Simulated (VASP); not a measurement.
# Ga2S3 (Cc) in VASP: notebook

The runs below take Ga2S3 through single point, with PBE.

Everything below comes from runs of VASP 6.6.1. Logs are shortened: lines on timing, memory, paths and dates and some standing lists are left out, and cuts for length are marked.

**1. The structure**

It takes space group Cc (No. 9, monoclinic). The conventional cell has a = 11.133 Å, b = 6.410 Å, c = 7.037 Å, α = 90.00°, β = 121.17°, γ = 90.00°. Ga (site symmetry 1) is surrounded by 4 S at 2.20 to 2.33 Å. Around Ga (site symmetry 1) lie 4 S at 2.21 to 2.32 Å. S (site symmetry 1) has 2 Ga at 2.20 to 2.21 Å as nearest neighbours. S (site symmetry 1) is surrounded by 3 Ga at 2.31 to 2.32 Å. Around S (site symmetry 1) lie 3 Ga at 2.31 to 2.33 Å.

**2. Single point, PBE**

Contents of INCAR:

```
SYSTEM = Ga2S3
  PREC = Accurate
  ENCUT = 520
  EDIFF = 1E-7
  ISMEAR = -1
  SIGMA = 0.1
  LREAL = .FALSE.
  LASPH = .TRUE.
  NELM = 100
  ALGO = Fast
  ISIF = 2
  LWAVE = .FALSE.
  LCHARG = .TRUE.
  GGA = PE
  LELF = .TRUE.
  LVHAR = .TRUE.
  NBANDS = 55
```

Contents of KPOINTS:

```
Automatic mesh
0
G
  4 4 3
  0 0 0
```

Contents of POSCAR:

```
Ga2S3
1.0
    0.0000000000      6.4098820000      0.0000000000
    5.5664230000     -3.2049410000      0.0000000000
    3.6423760000      0.0000000000     -6.0214000000
Ga S
4 6
Direct
    0.4444700000      0.0842600000      0.8748800000
    0.6397900000      0.0842600000      0.3748800000
    0.1323200000      0.4005200000      0.8844100000
    0.2682000000      0.4005200000      0.3844100000
    0.0811000000      0.9900000000      0.0162000000
    0.9089000000      0.9900000000      0.5162000000
    0.2453000000      0.6756000000      0.5001000000
    0.4303000000      0.6756000000      0.0001000000
    0.7581000000      0.3482000000      0.9916000000
    0.5901000000      0.3482000000      0.4916000000
```

Potentials or basis: VASP PAW PBE potentials, release 64 (Ga_d, S).

Command:

```console
> cat potpaw_PBE.64/Ga_d/POTCAR potpaw_PBE.64/S/POTCAR > POTCAR
> mpirun -np 1 vasp_std > vasp.out
```

OUTCAR:

```text
SYSTEM = Ga2S3
   PREC = Accurate
   ENCUT = 520
   EDIFF = 1E-7
   ISMEAR = -1
   LREAL = .FALSE.
   LASPH = .TRUE.
   NELM = 100
   ISIF = 2
   GGA = PE

 ion  position               nearest neighbor table
   1  0.444  0.084  0.875-   5 2.20  10 2.31   8 2.32   9 2.33
   2  0.640  0.084  0.375-   6 2.20   9 2.31   7 2.32  10 2.33
   3  0.132  0.401  0.884-   5 2.21   8 2.31   7 2.32   9 2.32
   4  0.268  0.401  0.384-   6 2.21   7 2.31   8 2.32  10 2.32
   5  0.081  0.990  0.016-   1 2.20   3 2.21
   6  0.909  0.990  0.516-   2 2.20   4 2.21
   7  0.245  0.676  0.500-   4 2.31   2 2.32   3 2.32
   8  0.430  0.676  0.000-   3 2.31   1 2.32   4 2.32
   9  0.758  0.348  0.992-   2 2.31   3 2.32   1 2.33
  10  0.590  0.348  0.492-   1 2.31   4 2.32   2 2.33

  LATTYP: Found a base centered monoclinic cell.
 ALAT       =    11.1328460000
 B/A-ratio  =     0.5757631068
 C/A-ratio  =     0.6321241190
 COS(beta)  =    -0.5175784823

  Lattice vectors:

 A1 = (  -5.5664230000,  -3.2049410000,   0.0000000000)
 A2 = (  -5.5664230000,   3.2049410000,   0.0000000000)
 A3 = (   3.6423760000,   0.0000000000,  -6.0214000000)

Analysis of symmetry for initial positions (statically):
=====================================================================
 Subroutine PRICEL returns:
 Original cell was already a primitive cell.

 Routine SETGRP: Setting up the symmetry group for a
 base centered monoclinic supercell.

 Subroutine GETGRP returns: Found  2 space group operations
 (whereof  1 operations were pure point group operations)
 out of a pool of  4 trial point group operations.

The static configuration has the point symmetry C_1 .
 The point group associated with its full space group is C_1h.

Analysis of symmetry for dynamics (positions and initial velocities):
=====================================================================
 Subroutine PRICEL returns:
 Original cell was already a primitive cell.

 Routine SETGRP: Setting up the symmetry group for a
 base centered monoclinic supercell.

 Subroutine GETGRP returns: Found  2 space group operations
 (whereof  1 operations were pure point group operations)
 out of a pool of  4 trial point group operations.

The dynamic configuration has the point symmetry C_1 .
 The point group associated with its full space group is C_1h.

 Subroutine INISYM returns: Found  2 space group operations
 (whereof  1 operations are pure point group operations),
 and found     1 'primitive' translations

----------------------------------------------------------------------------------------

                                     Primitive cell

  volume of cell :     214.8442

  direct lattice vectors                    reciprocal lattice vectors
     0.000000000  6.409882000  0.000000000     0.089824291  0.156009112  0.054335178
     5.566423000 -3.204941000  0.000000000     0.179648582  0.000000000  0.108670356
     3.642376000  0.000000000 -6.021400000     0.000000000  0.000000000 -0.166074335

  length of vectors
     6.409882000  6.423138783  7.037340470     0.188041373  0.209959185  0.166074335

  position of ions in fractional coordinates (direct lattice)
     0.444470000  0.084260000  0.874880000
     0.639790000  0.084260000  0.374880000
     0.132320000  0.400520000  0.884410000
     0.268200000  0.400520000  0.384410000
     0.081100000  0.990000000  0.016200000
     0.908900000  0.990000000  0.516200000
     0.245300000  0.675600000  0.500100000
     0.430300000  0.675600000  0.000100000
     0.758100000  0.348200000  0.991600000
     0.590100000  0.348200000  0.491600000

  ion indices of the primitive-cell ions
   primitive index   ion index
                 1           1
                 2           2
                 3           3
                 4           4
                 5           5
                 6           6
                 7           7
                 8           8
                 9           9
                10          10

----------------------------------------------------------------------------------------

 KPOINTS: Automatic mesh

Automatic generation of k-mesh.
 Grid dimensions read from file:
 generate k-points for:    4    4    3

 Generating k-lattice:

  Cartesian coordinates                     Fractional coordinates (reciprocal lattice)
     0.022456073  0.039002278  0.013583795     0.250000000  0.000000000  0.000000000
     0.044912146  0.000000000  0.027167589     0.000000000  0.250000000  0.000000000
     0.000000000  0.000000000 -0.055358112     0.000000000  0.000000000  0.333333333

  Length of vectors
     0.047010343  0.052489796  0.055358112

  Shift w.r.t. Gamma in fractional coordinates (k-lattice)
     0.000000000  0.000000000  0.000000000

 Subroutine IBZKPT returns following result:
 ===========================================

 Found     17 irreducible k-points:

 Following reciprocal coordinates:
            Coordinates               Weight
  0.000000  0.000000  0.000000      1.000000
  0.250000 -0.000000  0.000000      4.000000
  0.500000 -0.000000  0.000000      2.000000
  0.000000  0.250000  0.000000      2.000000
  0.250000  0.250000  0.000000      4.000000
  0.500000  0.250000  0.000000      2.000000
[... 9 lines left out ...]
  0.250000  0.500000  0.333333      4.000000
  0.000000 -0.250000  0.333333      2.000000
   k-points           NKPTS =     17   k-points in BZ     NKDIM =     17   number of bands    NBANDS=     55
   number of dos      NEDOS =    301   number of ions     NIONS =     10
   total plane-waves  NPLWV = 124416
   dimension x,y,z NGX =    48 NGY =   48 NGZ =   54
   dimension x,y,z NGXF=    96 NGYF=   96 NGZF=  108
   ions per type =               4   6
   NGX,Y,Z   is equivalent  to a cutoff of  12.45, 12.42, 12.76 a.u.
   NGXF,Y,Z  is equivalent  to a cutoff of  24.90, 24.85, 25.51 a.u.
 SYSTEM =  Ga2S3
   PREC   = accura    normal or accurate (medium, high low for compatibility)
   ISTART =      0    job   : 0-new  1-cont  2-samecut
   ICHARG =      2    charge: 1-file 2-atom 10-const
   ISPIN  =      1    spin polarized calculation?
   LNONCOLLINEAR =      F non collinear calculations
   LSORBIT =      F    spin-orbit coupling
   LASPH  =      T    aspherical Exc in radial PAW
   ENCUT  =  520.0 eV  38.22 Ry    6.18 a.u.  11.92 11.94 13.08*2*pi/ulx,y,z
   NELM   =    100;   NELMIN=  2; NELMDL= -5     # of ELM steps
   EDIFF  = 0.1E-06   stopping-criterion for ELM
   LREAL  =      F    real-space projection
   EDIFFG = 0.1E-05   stopping-criterion for IOM
   NSW    =      0    number of steps for IOM
   IBRION =     -1    ionic relax: 0-MD 1-quasi-New 2-CG
   NFREE  =      0    steps in history (QN), initial steepest desc. (CG)
   ISIF   =      2    stress and relaxation
   ISYM   =      2    0-nonsym 1-usesym 2-fastsym
   POTIM  = 0.5000    time-step for ionic-motion
   TEBEG  =    0.0;   TEEND  =   0.0 temperature during run
   PSTRESS=    0.0 pullay stress
   NELECT =      88.0000    total number of electrons
   NUPDOWN=      -1.0000    fix difference up-down
   EMIN   =  10.00;   EMAX   =-10.00  energy-range for DOS
   EFERMI =   0.00;   METHOD = LEGACY
   ISMEAR =    -1;   SIGMA  =   0.10  broadening in eV -4-tet -1-fermi 0-gaus
   EFERMI_NEDOS =   21; number of points for ismear=-14 and -15
   IALGO  =     68    algorithm
   IMIX   =      4    mixing-type and parameters
     AMIX     =   0.40;   BMIX     =  1.00
     AMIX_MAG =   1.60;   BMIX_MAG =  1.00
  volume/ion in A,a.u.               =      21.48       144.98
  Fermi-wavevector in a.u.,A,eV,Ry     =   1.215797  2.297524 20.111627  1.478163
  Thomas-Fermi vector in A             =   2.351172
   LORBIT       =      0    0 simple, 1 ext, 2 COOP (PROOUT), +10 PAW based schemes
   GGA     = PE    functional components
   LHFCALC =     F    Hartree Fock is set to
   AEXX    =    0.0000 exact exchange contribution
   IVDW    =     0    specifies the selected vdW correction
   LEPSILON=     F    determine dielectric tensor
   LRPA    =     F    only Hartree local field effects (RPA)
 non-spin polarized calculation
 RMM-DIIS sequential band-by-band and
  energy-cutoff  :      520.00
  volume of cell :      214.84
 maximum number of plane-waves:      5804
   NGX = 23   NGY = 23   NGZ = 27

 number of electron      88.0000009 magnetization

 Free energy of the ion-electron system (eV)
  ---------------------------------------------------
  ext. energy  EPLUGINS =         0.00000000
  ---------------------------------------------------
  free energy    TOTEN  =       -42.90011394 eV

  energy without entropy =      -42.90009371  energy(sigma->0) =      -42.90010382

 E-fermi :   4.5433     XC(G=0):  -9.4148

 val. band max:        3.5202763485   @ k =   0.0000   0.0000   0.0000
 cond. band min:       5.3910548382   @ k =   0.0000   0.0000   0.0000
 fundamental gap:      1.8707784898
 Fermi energy:         4.5433364776

 k-point     1 :       0.0000    0.0000    0.0000
  band No.  band energies     occupation
      1     -11.4844      2.00000
      2     -11.4587      2.00000
      3     -11.4570      2.00000
      4     -11.4144      2.00000
      5     -11.3646      2.00000
      6     -11.2082      2.00000
[... 47 lines left out ...]
     54       9.4791      0.00000
     55      10.0047      0.00000

 k-point     2 :       0.2500   -0.0000    0.0000
  band No.  band energies     occupation
      1     -11.4840      2.00000
      2     -11.4724      2.00000
      3     -11.4380      2.00000
      4     -11.4099      2.00000
      5     -11.3711      2.00000
      6     -11.2558      2.00000
[... 47 lines left out ...]
     54       9.3518      0.00000
     55       9.7531      0.00000
[... 810 lines left out ...]
     54       9.2571      0.00000
     55       9.4450      0.00000

 k-point    17 :       0.0000   -0.2500    0.3333
  band No.  band energies     occupation
      1     -11.4800      2.00000
      2     -11.4438      2.00000
      3     -11.4406      2.00000
      4     -11.4345      2.00000
      5     -11.3463      2.00000
      6     -11.3334      2.00000
[... 47 lines left out ...]
     54       9.1881      0.00000
     55       9.7317      0.00000

------------------------ aborting loop because EDIFF is reached ----------------------------------------

  FORCE on cell =-STRESS in cart. coord.  units (eV):
  Direction    XX          YY          ZZ          XY          YZ          ZX
  --------------------------------------------------------------------------------------
  -------------------------------------------------------------------------------------
  Total        3.7504332      4.0521440      3.8831708      0.0000000      0.0000000      0.2511367
  in kB       27.9684435     30.2184184     28.9583196      0.0000000      0.0000000      1.8728246
  external PRESSURE =      29.0483938 kB  Pullay stress =       0.0000000 kB

 VOLUME and BASIS-vectors are now :
 -----------------------------------------------------------------------------
  energy-cutoff  :      520.00
  volume of cell :      214.84
      direct lattice vectors                 reciprocal lattice vectors
     0.000000000  6.409882000  0.000000000     0.089824291  0.156009112  0.054335178
     5.566423000 -3.204941000  0.000000000     0.179648582  0.000000000  0.108670356
     3.642376000  0.000000000 -6.021400000     0.000000000  0.000000000 -0.166074335

 POSITION                                       TOTAL-FORCE (eV/Angst)
 -----------------------------------------------------------------------------------
      3.65567      2.57895     -5.26800        -0.025203      0.038556     -0.018058
      1.83448      3.83093     -2.25730        -0.025203     -0.038556     -0.018058
      5.45082     -0.43549     -5.32539         0.004349      0.036299     -0.026325
      3.62963      0.43549     -2.31469         0.004349     -0.036299     -0.026325
      5.56977     -2.65305     -0.09755        -0.112540     -0.116114     -0.147731
      7.39095      2.65305     -3.10825        -0.112540      0.116114     -0.147731
      5.58223     -0.59291     -3.01130         0.020845     -0.158375      0.084688
      3.76104      0.59291     -0.00060         0.020845      0.158375      0.084688
      5.55001      3.74337     -5.97082         0.112550     -0.091141      0.107426
      3.72882      2.66651     -2.96012         0.112550      0.091141      0.107426
 -----------------------------------------------------------------------------------
    total drift:                                0.000146      0.000008      0.000746

  FREE ENERGIE OF THE ION-ELECTRON SYSTEM (eV)
  ---------------------------------------------------
  free  energy   TOTEN  =       -42.9001139360 eV

  energy  without entropy=      -42.9000937090  energy(sigma->0) =      -42.90010382
```

Run time: 2.7 min. Hardware: 1 thread of Intel Xeon 6975P-C (Granite Rapids), shared host; peak memory 0.42 GiB.

What came out:

```yaml
Free_energy: -42.9001 eV
Pressure: 2.9 GPa
Largest_force: 0.219 eV/Å
Band_gap_on_the_k_mesh: 1.87 eV, direct
```

Forces in eV/Å, atoms in the order of the input:
```
Ga  -0.025  0.039 -0.018
Ga  -0.025 -0.039 -0.018
Ga   0.004  0.036 -0.026
Ga   0.004 -0.036 -0.026
S   -0.113 -0.116 -0.148
S   -0.113  0.116 -0.148
S    0.021 -0.158  0.085
S    0.021  0.158  0.085
S    0.113 -0.091  0.107
S    0.113  0.091  0.107
```

Stress tensor (GPa, compression positive):
```
2.80 0.00 0.19
0.00 3.02 0.00
0.19 0.00 2.90
```

**3. Single point, PBE**

Contents of INCAR:

```
  PREC = Accurate
  ENCUT = 520
  EDIFF = 1E-6
  ISMEAR = -1
  SIGMA = 0.1
  LREAL = F
  LASPH = T
  NELM = 100
  ALGO = Fast
  ISIF = 2
  LWAVE = F
  LCHARG = T
  GGA = PE
  LELF = T
  LVHAR = T
  NBANDS = 55
```

Contents of KPOINTS:

```
regular mesh
0
Gamma
  6 6 4
```

POSCAR is that of step 2.

Potentials or basis: VASP PAW PBE potentials, release 64 (Ga_d, S).

Command:

```console
> cat potpaw_PBE.64/Ga_d/POTCAR potpaw_PBE.64/S/POTCAR > POTCAR
> mpirun -np 1 vasp_std > vasp.out
```

Wall time 6.2 min (1 thread of Intel Xeon 6975P-C (Granite Rapids), shared host); peak memory 0.6 GiB.

Results (log left out):

| Quantity | Value |
| --- | --- |
| Free energy | -42.9017 eV |
| Pressure | 2.9 GPa |
| Largest force | 0.220 eV/Å |
| Band gap on the k mesh | 1.87 eV, direct |

Forces in eV/Å, atoms in the order of the input:
```
Ga  -0.025  0.039 -0.018
Ga  -0.025 -0.039 -0.018
Ga   0.005  0.036 -0.026
Ga   0.005 -0.036 -0.026
S   -0.113 -0.116 -0.148
S   -0.113  0.116 -0.148
S    0.021 -0.158  0.084
S    0.021  0.158  0.084
S    0.113 -0.092  0.108
S    0.113  0.092  0.108
```

Stress tensor (GPa, compression positive):
```
2.80 0.00 0.19
0.00 3.02 0.00
0.19 0.00 2.89
```

Levels at points of the mesh, in eV from the valence-band top:
| k point | band 41 | band 42 | band 43 | band 44 | band 45 | band 46 | band 47 | band 48 |
| --- | --- | --- | --- | --- | --- | --- | --- | --- |
| (0.00, 0.00, 0.00) | -1.04 | -0.68 | -0.53 | 0.00 | 1.87 | 2.38 | 3.14 | 3.40 |
| (0.50, 0.00, 0.00) | -1.48 | -1.36 | -1.17 | -0.13 | 2.52 | 2.62 | 3.14 | 3.39 |
| (0.00, 0.50, 0.00) | -1.77 | -1.50 | -1.43 | -0.25 | 2.69 | 2.95 | 3.17 | 3.47 |
| (0.00, 0.00, 0.50) | -1.13 | -1.13 | -0.60 | -0.60 | 2.96 | 2.96 | 3.76 | 3.76 |
| (0.50, 0.00, 0.50) | -1.66 | -1.17 | -0.91 | -0.59 | 2.56 | 2.98 | 3.43 | 3.52 |
| (0.00, 0.50, 0.50) | -1.47 | -1.47 | -0.58 | -0.58 | 2.56 | 2.56 | 3.36 | 3.36 |

A k mesh can miss the band edges. Expect the measured gap to be larger: semilocal functionals such as PBE lack the derivative discontinuity.

(Continued in part 2 of 2.)
